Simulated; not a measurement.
# MoSe2: relaxation of the atoms with PBE

Aim: the relaxation of the atoms of MoSe2 with PBE.

Everything below comes from runs of the program. Logs are shortened: lines on timing, memory, paths and dates and some standing lists are left out, and cuts for length are marked.

### Step 1. The cell of the first run

The cell holds a slab with vacuum, 12 atoms: a = 3.321 Å, b = 3.321 Å, c = 34.603 Å, α = 90.00°, β = 90.00°, γ = 120.00°.

### Step 2. Relaxation of the atoms, PBE (strained by -4 %)

input.yaml reads:

```yaml
crystal:
  lattice:
    - [3.3211509288, 0.0, 0.0]
    - [-1.6605754644, 2.8762010742, 0.0]
    - [0.0, 0.0, 34.602716177]
  atoms:
    - { symbol: Mo, position: [0.3333333333, 0.6666666667, 0.09443561] }
    - { symbol: Mo, position: [0.3333333333, 0.6666666667, 0.71745769] }
    - { symbol: Mo, position: [0.6666666667, 0.3333333333, 0.28254231] }
    - { symbol: Mo, position: [0.6666666667, 0.3333333333, 0.90556439] }
    - { symbol: Se, position: [0.6666666667, 0.3333333333, 0.04853547] }
    - { symbol: Se, position: [0.6666666667, 0.3333333333, 0.67161691] }
    - { symbol: Se, position: [0.3333333333, 0.6666666667, 0.2366364] }
    - { symbol: Se, position: [0.3333333333, 0.6666666667, 0.85966561] }
    - { symbol: Se, position: [0.6666666667, 0.3333333333, 0.14033439] }
    - { symbol: Se, position: [0.6666666667, 0.3333333333, 0.7633636] }
    - { symbol: Se, position: [0.3333333333, 0.6666666667, 0.32838309] }
    - { symbol: Se, position: [0.3333333333, 0.6666666667, 0.95146453] }
hamiltonian:
  xc: pbe
  pseudopotentials: { kind: paw }
kpoints:
  mp_grid: { grid: [7, 7, 1] }
scf:
  occupations: { method: fermi_dirac, width: 0.05 }
output:
  forces: true
  stress: true
  eigenvalues: true
relax:
  f_tol: 0.01
  max_steps: 40
```

Potentials or basis: built-in PAW.

Command:

```bash
$ dft run input.yaml --threads 4 --pin off --max-ram 11264MiB --backend cpu --events-out ev --progress --plain --runs-dir out
```

Standard output:

```text
Warning: output.stress: scf.convergence.dr2_threshold = 1e-7 eV (the SCF's general default) is looser than the 1.2e-9 eV advised for a printed stress (1e-10 eV for each atom of the cell: 12). What an SCF threshold leaves in a stress goes as its square root, and in the free energy as the threshold itself, and one threshold admits the most on a small cell: of the crystals measured, under no hybrid functional and no lock of the moments, on runs that ended without the residual-converged pass, on stresses that held no estimate of that error, the worst erred by over 100 MPa in a component at 1e-7 eV an atom and by under 5 at 1e-10. Every solve of this run answers to scf.convergence.dr2_threshold, and the tensor of one is reported: a single SCF on the reported geometry and on this run's grids (its basis.xc_grid and basis.ecutrho_ratio typed), with scf.convergence.dr2_threshold at 1.2e-9 eV or tighter, prints it and tightens no other solve. Else set scf.convergence.dr2_threshold to 1.2e-9 eV or tighter. The threshold is an SCF's pass mark: one that does not reach it within its budget of iterations ends unconverged, or closes short of it on a stop that the run arms, and scf.convergence.dr2_threshold's page says what that costs each kind of run
Warning: RAYON_NUM_THREADS=4 ignored (pool sized by the plan → 4); use --threads N
Engine: dft, aarch64-unknown-linux-gnu
Pseudopotentials: kind: paw
Pseudopotential: Mo, paw, valence charge 14, recommended cutoff 420 eV (normal), Mo.paw
Pseudopotential: Se, paw, valence charge 16, recommended cutoff 420 eV (normal), Se.paw
Functional definition: PBE
  parameter kappa = 0.804
  parameter beta = 0.06672455060314922
  exchange = pbe_x(kappa = kappa, mu = beta*pi^2/3)
  correlation = pbe_c(beta = beta)
Crystal: 12 atoms, lattice volume = 330.535 Å³
Basis set: ecut = 420 eV, 6583 PW (Γ), exchange–correlation on 48×48×480 points (8 copies of the dense FFT grid, shifted against one another)
Bands: 111, of which v1, the nominal top of the filled ones, is band 92 counted from 1 (91 counted from 0)
Symmetry: 12 space group operations
Space group: P-3m1 (ITA 164), of the structure as read, at distance tolerance 6.9e-5 Å
k-points: 8 of 49
Non-local potential: Mo, projectors of the file, l = 0: 3, l = 1: 2, l = 2: 2, l = 3: 1
Non-local potential: Se, projectors of the file, l = 0: 2, l = 1: 2, l = 2: 3, l = 3: 1
PAW form: soft (Blöchl's): semilocal exchange-correlation on the pseudo side does not see the compensation charge
PAW one-centre angular grid: Mo, 590 points (default); XC on 64 Gauss nodes
PAW one-centre angular grid: Se, 590 points (default); XC on 64 Gauss nodes
Initial density: superposition of atomic densities (neutral atoms: chi_scale 0, normalization atom), corrected by the library's trained network
Initial wavefunctions: pseudopotential atomic-orbital guess
Functional: x = pbe(κ = 0.804, μ = 0.2195149727645171), c = pbe(β = 0.06672455060314922)
SCF iter   1: F=—  HF=-63584.396709 eV  |F-HF|=—  |Δ(HF+E_count)|=         —  Δρ=4.39e-3  dr2=1.27e-1  ethr=1.77e-3  ⟨swp⟩=6.8  Hψ=3232  notcnv=0  defer=7
preconditioner: auto → Resta (q_TF=auto, 2.475 Å⁻¹)  ε∞=5.2  [insulator: Δε(μ)=0.840 eV  Ē_g=8.470 eV  σ=0.050 eV  W_gap=1.00  n_scr=104 (ndim 8)  ℏωp=17.3 eV  f_vac=0.285  D(μ)=0.00/eV (n_scr^D=0)  ε∞_Penn≈5.2  vacuum switching on, ρ_ref=5.2e-3 e/Å³]
SCF iter   2: F=—  HF=-63584.399246 eV  |F-HF|=—  |Δ(HF+E_count)|=   2.54e-3  Δρ=2.51e-3  dr2=1.50e-2  ethr=6.92e-5  ⟨swp⟩=2.0  Hψ=1409  notcnv=0  defer=53
SCF iter   3: F=—  HF=-63584.403094 eV  |F-HF|=—  |Δ(HF+E_count)|=   3.85e-3  Δρ=1.49e-3  dr2=2.66e-3  ethr=8.14e-6  ⟨swp⟩=2.0  Hψ=1009  notcnv=0  defer=53
SCF iter   4: F=—  HF=-63584.406102 eV  |F-HF|=—  |Δ(HF+E_count)|=   3.01e-3  Δρ=5.12e-4  dr2=5.70e-4  ethr=1.45e-6  ⟨swp⟩=2.6  Hψ=1607  notcnv=0  defer=53
SCF iter   5: F=—  HF=-63584.406216 eV  |F-HF|=—  |Δ(HF+E_count)|=   1.14e-4  Δρ=9.84e-5  dr2=2.84e-5  ethr=3.10e-7  ⟨swp⟩=2.0  Hψ=1520  notcnv=0  defer=53
[... 135 lines left out ...]
Fermi energy:    8.124116 eV
--- Per-component energies (eV) ---
  E_band       = -4103.896336
  E_kinetic    = 2712.075522
  E_local      = -70521.610773  (includes V_loc(G=0)·N_el)
  E_nonlocal   = -4191.763049
  E_hartree    = 34213.354802
  E_xc         = -1568.713148
  E_vxc        = -1702.960338  (∫ρ·V_xc dr)
  E_paw        = -28096.717495  (= ΣΔE_a)
  E_vpaw       = 1173.666604  (= ΣTr[D̂ρ^β])
  E_aug_tail   = -0.004486  (compensation charges beyond the density's cutoff)
  E_ewald      = 3868.454112
  E_smearing   = -0.000000  (= −TS)
  E_closure    = 0.000000  (closes the sum)
  Σ components = -63584.924514   (vs F -63584.924514, Δ=0.00e0)
--- Forces (eV/Å), atoms counted from 1 ---
  atom   1  Mo     0.00000000     0.00000000     0.00017716
  atom   2  Mo     0.00000000     0.00000000    -0.00025236
  atom   3  Mo     0.00000000    -0.00000000     0.00025236
  atom   4  Mo     0.00000000    -0.00000000    -0.00017716
  atom   5  Se     0.00000000    -0.00000000     0.00198543
  atom   6  Se     0.00000000    -0.00000000     0.00125992
  atom   7  Se     0.00000000     0.00000000     0.00179849
  atom   8  Se     0.00000000     0.00000000     0.00166412
  atom   9  Se     0.00000000    -0.00000000    -0.00166412
  atom  10  Se     0.00000000    -0.00000000    -0.00179849
  atom  11  Se     0.00000000     0.00000000    -0.00125992
  atom  12  Se     0.00000000     0.00000000    -0.00198543
  max |Σ_I F_I| component: 9.25e-18 eV/Å
--- Stress (GPa, compression-positive) ---
       -0.033535       0.000000      -0.000000
       -0.000000      -0.033535      -0.000000
       -0.000000      -0.000000      -0.001164
  P = ⅓ Tr σ = -0.0227 GPa (-0.227 kbar)
--- Band table (eV; the first three rows and the last of 8) ---
  k-point 0: bands = ["-53.4363", "-53.4363", "-53.4358", "-53.4358", "-39.9650", "-39.9650", "-39.9650", "-39.9650", "-39.9647", "-39.9647", "-39.9647", "-39.9647", "-39.9643", "-39.9643", "-39.9643", "-39.9643", "-39.9636", "-39.9636", "-39.9636", "-39.9636", "-39.9245", "-39.9245", "-39.9245", "-39.9245", "-39.9236", "-39.9236", "-39.9236", "-39.9236", "-39.9236", "-39.9236", "-39.9236", "-39.9236", "-39.9221", "-39.9221", "-39.9221", "-39.9221", "-39.9088", "-39.9088", "-39.9077", "-39.9077", "-39.9067", "-39.9067", "-39.9053", "-39.9053", "-27.5741", "-27.5741", "-27.5736", "-27.5736", "-27.4130", "-27.4130", "-27.4129", "-27.4129", "-27.4125", "-27.4125", "-27.4125", "-27.4125", "-6.7657", "-6.7561", "-6.7455", "-6.7365", "-5.7792", "-5.7636", "-5.7467", "-5.7327", "1.9238", "1.9945", "2.0787", "2.1524", "5.2377", "5.2759", "5.2759", "5.2764", "5.2764", "5.2769", "5.2769", "5.2772", "5.2772", "5.4426", "5.7024", "5.9544", "6.2483", "6.2483", "6.2497", "6.2497", "6.2510", "6.2510", "6.2519", "6.2519", "6.9936", "7.1362", "7.2756", "7.3757", "10.2244", "10.2244", "10.2269", "10.2269", "10.2295", "10.2295", "10.2312", "10.2312", "10.4527", "10.4527", "10.4593", "10.4593", "10.4662", "10.4662", "10.4715", "10.4715", "11.8968", "12.5827", "12.5979"]
  k-point 1: bands = ["-53.4324", "-53.4324", "-53.4319", "-53.4319", "-39.9649", "-39.9649", "-39.9648", "-39.9648", "-39.9643", "-39.9643", "-39.9642", "-39.9642", "-39.9640", "-39.9640", "-39.9636", "-39.9636", "-39.9636", "-39.9636", "-39.9628", "-39.9628", "-39.9246", "-39.9246", "-39.9246", "-39.9246", "-39.9240", "-39.9240", "-39.9237", "-39.9237", "-39.9237", "-39.9237", "-39.9237", "-39.9237", "-39.9224", "-39.9224", "-39.9222", "-39.9222", "-39.9085", "-39.9085", "-39.9074", "-39.9074", "-39.9064", "-39.9063", "-39.9049", "-39.9049", "-27.5642", "-27.5642", "-27.5637", "-27.5637", "-27.4586", "-27.4586", "-27.4582", "-27.4582", "-27.4234", "-27.4234", "-27.4230", "-27.4230", "-6.5014", "-6.4920", "-6.4817", "-6.4730", "-5.6327", "-5.6183", "-5.6028", "-5.5900", "2.2436", "2.3130", "2.3959", "2.4691", "4.6252", "4.6268", "4.6288", "4.6308", "4.7366", "4.8488", "4.9677", "5.0585", "5.5391", "5.5402", "5.5412", "5.5420", "5.8462", "5.8480", "5.8499", "5.8513", "6.3021", "6.3664", "6.4666", "6.5866", "6.9339", "7.0247", "7.1016", "7.1514", "9.5072", "9.5606", "9.6228", "9.6942", "9.7025", "9.7924", "9.8074", "9.8187", "10.0784", "10.0874", "10.0971", "10.1052", "10.5820", "10.5891", "10.5965", "10.6023", "12.3601", "13.3604", "13.5093"]
  k-point 2: bands = ["-53.4236", "-53.4236", "-53.4231", "-53.4231", "-39.9649", "-39.9649", "-39.9646", "-39.9646", "-39.9642", "-39.9642", "-39.9635", "-39.9635", "-39.9626", "-39.9626", "-39.9624", "-39.9624", "-39.9619", "-39.9619", "-39.9612", "-39.9612", "-39.9249", "-39.9249", "-39.9248", "-39.9248", "-39.9247", "-39.9247", "-39.9241", "-39.9241", "-39.9239", "-39.9239", "-39.9238", "-39.9238", "-39.9230", "-39.9230", "-39.9224", "-39.9224", "-39.9077", "-39.9077", "-39.9066", "-39.9066", "-39.9055", "-39.9055", "-39.9040", "-39.9040", "-27.5600", "-27.5600", "-27.5596", "-27.5596", "-27.5419", "-27.5419", "-27.5414", "-27.5414", "-27.4467", "-27.4467", "-27.4463", "-27.4463", "-5.8255", "-5.8174", "-5.8086", "-5.8011", "-5.2617", "-5.2508", "-5.2394", "-5.2300", "2.7016", "2.7424", "2.7894", "2.8290", "3.5648", "3.5844", "3.6143", "3.6521", "3.7509", "3.7970", "3.8334", "3.8562", "5.1546", "5.1571", "5.1597", "5.1618", "5.8114", "5.8788", "5.9619", "6.0362", "6.1587", "6.1620", "6.1654", "6.1681", "6.4843", "6.5018", "6.5179", "6.5285", "9.0929", "9.1822", "9.2972", "9.4127", "9.4915", "9.4999", "9.5089", "9.5165", "9.9587", "10.0763", "10.2059", "10.3176", "11.0994", "11.1145", "11.1310", "11.1446", "13.3239", "14.0451", "14.0557"]
  k-point 7: bands = ["-53.4137", "-53.4137", "-53.4132", "-53.4132", "-39.9636", "-39.9636", "-39.9630", "-39.9630", "-39.9628", "-39.9628", "-39.9620", "-39.9620", "-39.9620", "-39.9620", "-39.9619", "-39.9619", "-39.9613", "-39.9613", "-39.9607", "-39.9607", "-39.9258", "-39.9258", "-39.9253", "-39.9253", "-39.9249", "-39.9249", "-39.9245", "-39.9245", "-39.9243", "-39.9243", "-39.9241", "-39.9241", "-39.9231", "-39.9231", "-39.9227", "-39.9227", "-39.9069", "-39.9069", "-39.9058", "-39.9058", "-39.9046", "-39.9046", "-39.9031", "-39.9031", "-27.6071", "-27.6071", "-27.6067", "-27.6067", "-27.5389", "-27.5389", "-27.5385", "-27.5385", "-27.5168", "-27.5168", "-27.5162", "-27.5162", "-4.8784", "-4.8755", "-4.8726", "-4.8705", "-4.7337", "-4.7305", "-4.7275", "-4.7255", "2.5570", "2.5637", "2.5716", "2.5787", "2.6249", "2.6337", "2.6422", "2.6482", "3.8543", "3.8585", "3.8647", "3.8704", "4.1241", "4.1428", "4.1678", "4.1935", "4.3589", "4.3956", "4.4273", "4.4473", "5.4589", "5.4732", "5.4907", "5.5068", "7.2086", "7.2182", "7.2290", "7.2378", "9.0248", "9.0402", "9.0568", "9.0699", "9.9333", "9.9931", "10.0586", "10.1227", "10.1269", "10.1811", "10.1981", "10.2210", "11.4979", "11.5669", "11.6477", "11.7172", "13.7917", "13.8719", "13.9259"]
--- Relaxed structure (10 steps of the walk, 10 accepted, 0 SCFs on fresh bases) ---
  F+E_penalty+E_count = -63584.92451382 eV   max|allowed force component| = 1.985e-3 eV/Å
  atoms:
    - { symbol: Mo, position: [0.33333333333333326, 0.6666666666666665, 0.10818884608413813] }
    - { symbol: Mo, position: [0.3333333333333332, 0.6666666666666665, 0.6746326731355531] }
    - { symbol: Mo, position: [0.6666666666666665, 0.33333333333333326, 0.3253673268644471] }
    - { symbol: Mo, position: [0.6666666666666665, 0.33333333333333326, 0.8918111539158619] }
    - { symbol: Se, position: [0.6666666666666665, 0.33333333333333326, 0.059963180212776045] }
    - { symbol: Se, position: [0.6666666666666665, 0.33333333333333326, 0.6264136103659972] }
    - { symbol: Se, position: [0.3333333333333333, 0.6666666666666665, 0.2771406548305202] }
    - { symbol: Se, position: [0.33333333333333326, 0.6666666666666665, 0.843585736086297] }
    - { symbol: Se, position: [0.6666666666666665, 0.33333333333333326, 0.15641426391370308] }
    - { symbol: Se, position: [0.6666666666666665, 0.33333333333333326, 0.72285934516948] }
    - { symbol: Se, position: [0.3333333333333333, 0.6666666666666665, 0.3735863896340028] }
    - { symbol: Se, position: [0.33333333333333326, 0.6666666666666665, 0.9400368197872236] }
```

Wall time 67 s (4 threads of Arm Neoverse V2, shared host); peak memory 1.1 GiB.

What came out:

- Free energy: -63584.9245 eV
- Energy gained by relaxing: 43.2 meV/atom
- Ionic steps: 10
- Band gap on the k mesh: 1.59 eV, indirect (least direct gap 1.79 eV)

The path:
| step | energy change (eV) | largest force (eV/Å) |
| --- | --- | --- |
| 1 | 0.0000 | 1.4666 |
| 2 | -0.1236 | 1.0859 |
| 3 | -0.4455 | 0.1109 |
| 4 | -0.4759 | 0.0306 |
| 5 | -0.4927 | 0.0425 |
| 6 | -0.5054 | 0.0191 |
| 7 | -0.5120 | 0.0068 |
| 8 | -0.5158 | 0.0052 |
| 9 | -0.5177 | 0.0014 |
| 10 | -0.5183 | 0.0020 |

Final structure:
```yaml
crystal:
  lattice:
    - [3.32115, 0.00000, 0.00000]
    - [-1.66058, 2.87620, 0.00000]
    - [0.00000, 0.00000, 34.60272]
  atoms:
    - { symbol: Mo, position: [0.33333, 0.66667, 0.10819] }
    - { symbol: Mo, position: [0.33333, 0.66667, 0.67463] }
    - { symbol: Mo, position: [0.66667, 0.33333, 0.32537] }
    - { symbol: Mo, position: [0.66667, 0.33333, 0.89181] }
    - { symbol: Se, position: [0.66667, 0.33333, 0.05996] }
    - { symbol: Se, position: [0.66667, 0.33333, 0.62641] }
    - { symbol: Se, position: [0.33333, 0.66667, 0.27714] }
    - { symbol: Se, position: [0.33333, 0.66667, 0.84359] }
    - { symbol: Se, position: [0.66667, 0.33333, 0.15641] }
    - { symbol: Se, position: [0.66667, 0.33333, 0.72286] }
    - { symbol: Se, position: [0.33333, 0.66667, 0.37359] }
    - { symbol: Se, position: [0.33333, 0.66667, 0.94004] }
```

Caveat: odd divisions of the mesh miss points on the zone boundary, where band edges often lie, so the gap on the mesh can be too wide; without dispersion, layers of such crystals drift apart on relaxing, which shifts levels and gaps; volumes and pressures include the vacuum; the thresholds are loose for stress.
